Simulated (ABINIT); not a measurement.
Input of an ABINIT 10.8.3 (patched build) run:

The input run.abi:

```
# Pseudopotentials
pp_dirpath "./"
pseudos "Te.GGA_PBE-JTH.xml, Ti.GGA_PBE-JTH.xml"

# Structure
structure "poscar:POSCAR"
natom 4

# Plane-wave basis
ecut 15.0
pawecutdg 30.0

# k points
kptopt 1
ngkpt 8 8 4
nshiftk 1
shiftk 0.0 0.0 0.0

# Exchange and correlation
ixc 11

# Bands and occupations
nband 22
occopt 3
tsmear 0.00183747

# SCF cycle
nstep 100
tolvrs 1.0e-9

# Output
iomode 3
prtwf 0
prtden 0
prteig 0
prtebands 0
enunit 2
```

File POSCAR:

```
TiTe
1.0
    3.8420000000      0.0000000000      0.0000000000
   -1.9210000000      3.3272696013      0.0000000000
    0.0000000000      0.0000000000      6.4030000000
Te Ti
2 2
Direct
    0.6666666667      0.3333333333      0.7500000000  Te
    0.3333333333      0.6666666667      0.2500000000  Te
    0.0000000000      0.0000000000      0.5000000000  Ti
    0.0000000000      0.0000000000      0.0000000000  Ti
```

Potentials or basis: JTH PAW PBE v2.0.

Command:

```console
$ abinit run.abi > log 2>&1
```

Task: What does it give for the band gap on the k mesh?

Result: None (metal or under the smearing width).

Task: What does it give for the pressure?

Result: 8.5 GPa.

Stress tensor (GPa, compression positive):
```
 6.73  0.00  0.00
 0.00  6.73  0.00
 0.00  0.00 12.09
```

The run has no spin-orbit coupling, so splittings on Te are missing.

The PBE single point behind this (4 atoms in its input) took 46 s of wall time on one thread of Arm Neoverse V2. The host was shared with other jobs.
